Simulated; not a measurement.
## Band structure of PbF₄

```xyz
5
Lattice="-2.1235 2.1235 4.0150 2.1235 -2.1235 4.0150 2.1235 2.1235 -4.0150" Properties=species:S:1:pos:R:3 pbc="T T T"
Pb    0.0000    0.0000    0.0000
F     0.0000    0.0000    1.9673
F     0.0000    0.0000    6.0626
F     0.0000    2.1235    0.0000
F     2.1235    0.0000    0.0000
```

Atoms are numbered in the order listed.

The cell comes from COD entry 1528583, which wasn't checked; take it as a given geometry.

No spin–orbit coupling, which matters for the heavy atoms here.

All numbers below come from DFT, PBE, all-electron LAPW, scalar-relativistic.

Sampling and basis: a Γ-centred 7×7×7 k mesh, Fermi–Dirac smearing of 0.01 eV, basis error target 1 meV/atom, no spin polarisation.

Points in fractions of the reciprocal vectors of this cell: Γ (0, 0, 0), X (0, 0, 0.5), P (0.25, 0.25, 0.25), N (0, 0.5, 0), M (0.5, 0.5, -0.5), S (0.32, 0.68, -0.32), S0 (-0.32, 0.32, 0.32). The path joins them by straight lines in the order Γ–X–P–N–Γ–M–S–S0–Γ; legs that retrace an earlier one aren't tabulated. Energies are in eV from the top of the valence band.

(1) List the levels at Γ between -5 and 5 eV.

(2) List the levels at P between -5 and 5 eV.

(3) List the levels at X between -5 and 5 eV.

(4) What is the band gap?

Answers

(1) -4.17 (×2), -3.70, -3.18, -1.37 (×2), -1.32, -0.90 (×2), -0.86, -0.23 (×2), 2.22.

(2) -2.73, -1.83 (×2), -1.48, -1.16, -0.79, -0.70 (×2), -0.45, -0.10 (×2).

(3) -2.39, -1.98, -1.97, -1.50, -1.19, -1.16, -0.79, -0.32, -0.30, -0.27, 0.00.

(4) 2.22 eV, indirect from X (0, 0, 0.5) to Γ.

The run behind this (5 atoms in its input) took 55 s (wall time) on 2 threads of Intel Xeon Platinum 8488C (Sapphire Rapids), with a peak memory of 0.77 GiB. Command: `dft run input.yaml --threads 2 --pin off --max-ram 6144MiB --backend cpu --events-out ev --progress --plain --runs-dir out`. The host was shared with other jobs. The program was a development build.
